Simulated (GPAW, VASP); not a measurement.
This is a calculation of SiC (Moissanite 3C) for GPAW 26.7.0 (ASE script). 

The input run.py:

```python
from ase.dft.bandgap import bandgap
from ase.io import read, write
from ase.units import Bohr, GPa
from gpaw import GPAW, PW
from gpaw.elf import elf_from_dft_calculation

atoms = read('SiC.xyz')

calc = GPAW(mode=PW(800),
            xc='PBE',
            kpts={'size': (10, 10, 10), 'gamma': True},
            occupations={'name': 'methfessel-paxton', 'order': 0, 'width': 0.012},
            nbands=11,
            convergence={'density': 1e-05, 'energy': 1e-05},
            maxiter=150,
            txt='gpaw.txt')
atoms.calc = calc
energy = atoms.get_potential_energy()
forces = atoms.get_forces()
stress = atoms.get_stress()
calc.write('gs.gpw')
write('result.traj', atoms)
print(f'Energy: {energy:.6f} eV')
print('Forces (eV/A):')
print(forces.round(4))
print('Stress (GPa):', (stress / GPa).round(3))
print('Fermi level:', round(calc.get_fermi_level(), 4), 'eV')
print(f'Gap: {bandgap(calc)[0]:.4f} eV, direct: {bandgap(calc, direct=True)[0]:.4f} eV')

# fields on the real-space grid
write('density.cube', atoms, data=calc.get_pseudo_density() * Bohr**3)
write('potential.cube', atoms, data=calc.get_electrostatic_potential())
write('elf.cube', atoms, data=elf_from_dft_calculation(calc).data)
```

File SiC.xyz:

```xyz
2
Lattice="0.0000000000 2.1790000000 2.1790000000 2.1790000000 0.0000000000 2.1790000000 2.1790000000 2.1790000000 0.0000000000" Properties=species:S:1:pos:R:3 pbc="T T T"
Si     0.0000000000      0.0000000000      0.0000000000
C      3.2685000000      3.2685000000      3.2685000000
```

Potentials or basis: GPAW PAW data sets (gpaw-data 1.2.1), pw.

The run is started by

```console
$ OMP_NUM_THREADS=1 python run.py
```

Problem. Translate it to VASP 6.6.1. Potentials or basis there: PBE PAW files C, Si, 520 eV.

Solution. As run (cutoffs and basis follow the program's own potentials, and thresholds, step limits or extra output files can differ):

INCAR

```
SYSTEM = SiC
  PREC = Accurate
  ENCUT = 520
  EDIFF = 1E-6
  ISMEAR = 0
  SIGMA = 0.012
  LREAL = .FALSE.
  LASPH = .TRUE.
  NELM = 100
  ALGO = Normal
  ISIF = 2
  LWAVE = .FALSE.
  LCHARG = .FALSE.
  GGA = PE
```

KPOINTS

```
regular mesh
0
G
  10 10 10
  0 0 0
```

The input POSCAR:

```
SiC
1.0
    0.0000000000      2.1790000000      2.1790000000
    2.1790000000      0.0000000000      2.1790000000
    2.1790000000      2.1790000000      0.0000000000
Si C
1 1
Direct
    0.0000000000      0.0000000000      0.0000000000
    0.7500000000      0.7500000000      0.7500000000
```

Potentials or basis: VASP PAW PBE potentials, release 64 (Si, C).

The run is started by

```sh
$ cat potpaw_PBE.64/Si/POTCAR potpaw_PBE.64/C/POTCAR > POTCAR
$ mpirun -np 1 vasp_std > vasp.out
```

Both were run:

|  | GPAW | VASP |
| --- | --- | --- |
| Pressure | 4.5 GPa | 3.2 GPa |

Pressure is positive in compression.

Wall times: PBE single point in GPAW, 14 s on one thread of Arm Neoverse V1. The hosts were shared with other jobs, which can slow a run.
